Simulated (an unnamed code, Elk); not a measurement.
# Do Elk and the unnamed code agree on LuSe (Fm-3m)?

```yaml
crystal:
  lattice:
    - [0.00000, 2.78800, 2.78800]
    - [2.78800, 0.00000, 2.78800]
    - [2.78800, 2.78800, 0.00000]
  atoms:
    - { symbol: Lu, position: [0.00000, 0.00000, 0.00000] }
    - { symbol: Se, position: [0.50000, 0.50000, 0.50000] }
```

Cell and positions are as listed in the database, not relaxed. Both programs use PBEsol, scalar-relativistic bands, a 8×8×8 mesh for the density and a 16×16×16 mesh for the levels. Elk 11.2.3 with local patches: APW+lo, RKmax 7.5, extra and conduction local orbitals on the fine mesh. The unnamed code: LAPW with a basis error target of 1 meV/atom.

How do the interband spectra along x compare, as means of ε₂ over windows of 3 eV (independent particles; Gaussian lines of σ = 0.15 eV in the unnamed code, Lorentzian lines of half width 0.14 eV in Elk)?

```json
{"window (eV)": "3 to 6", "Elk": "5.96", "unnamed code": "6.12", "unnamed code/Elk": "1.03"}
{"window (eV)": "6 to 9", "Elk": "7.13", "unnamed code": "7.38", "unnamed code/Elk": "1.03"}
{"window (eV)": "9 to 12", "Elk": "2.25", "unnamed code": "2.16", "unnamed code/Elk": "0.96"}
{"window (eV)": "12 to 15", "Elk": "1.15", "unnamed code": "1.14", "unnamed code/Elk": "0.99"}
{"window (eV)": "15 to 18", "Elk": "0.71", "unnamed code": "0.70", "unnamed code/Elk": "0.98"}
{"window (eV)": "18 to 21", "Elk": "0.31", "unnamed code": "0.29", "unnamed code/Elk": "0.93"}
{"window (eV)": "21 to 24", "Elk": "0.17", "unnamed code": "0.16", "unnamed code/Elk": "0.91"}
```

Lorentzian tails move some weight between windows, most of all next to a gap or a strong peak.

And the Drude plasma energy along x?

Elk's sum at the mesh points (smearing 0.14 eV) gives 6.68 eV, the unnamed code's at the mesh points (smearing 0.027 eV) 6.33 eV, and a sum over the unnamed code's slopes with each state quadratic over its cell 6.87 eV. Sums at mesh points hang on mesh and smearing, so their spread is mostly sampling and not basis.

Limits of these numbers: these sums move with the mesh, by several per cent and more for small sheets.

Wall time of the runs with 2 atoms in the input: PBEsol band structure in the unnamed code, 3.7 min on one thread of Arm Neoverse V1. The hosts were shared with other jobs. The unnamed code was a development build.
